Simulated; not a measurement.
The system is Pd.

```
Pd
1.0
     2.78367    0.00000    0.00000
    -1.39183    2.41072    0.00000
     0.00000    0.00000    4.62889
Pd
2
Direct
  0.33333 0.66667 0.25000
  0.66667 0.33333 0.75000
```

This isn't the form of Pd at room conditions, which is fcc.

Base run:

| Quantity | Value |
| --- | --- |
| Program | unnamed code |
| Functional | LDA |
| Potentials or basis | all-electron LAPW, scalar-relativistic |
| Cutoff | 260 eV |
| Density cutoff | 1039 eV |
| Basis error allowed | 0.001 eV/atom |
| k mesh | 11 × 11 × 6 |
| Occupations | fermi-dirac, width 0.05 eV |
| Spin | no spin polarisation |

Its results: pressure -15.7 GPa.

**Question.** After a change of settings the same cell gave: pressure -10.4 GPa. Which change was it?
A. functional from LDA to PBEsol; potentials or basis from all-electron LAPW, scalar-relativistic to all-electron LAPW, non-relativistic
B. functional from LDA to PBEsol
C. functional from LDA to r2SCAN

**Answer.** B.

PBEsol binds less tightly than LDA, so the same cell stands under more pressure.

Not every run made on this cell is shown here.

Wall times with 2 atoms in the input: LDA band structure, 48 s; PBEsol band structure (5 runs), 33 to 52 s each; r2SCAN band structure, 58 s. They ran on one thread of Arm Neoverse N1 or Intel Xeon at 2.5 GHz (Skylake/Cascade Lake). The times give a sense of scale, and aren't a controlled comparison. The hosts were shared, and the program was a development build.
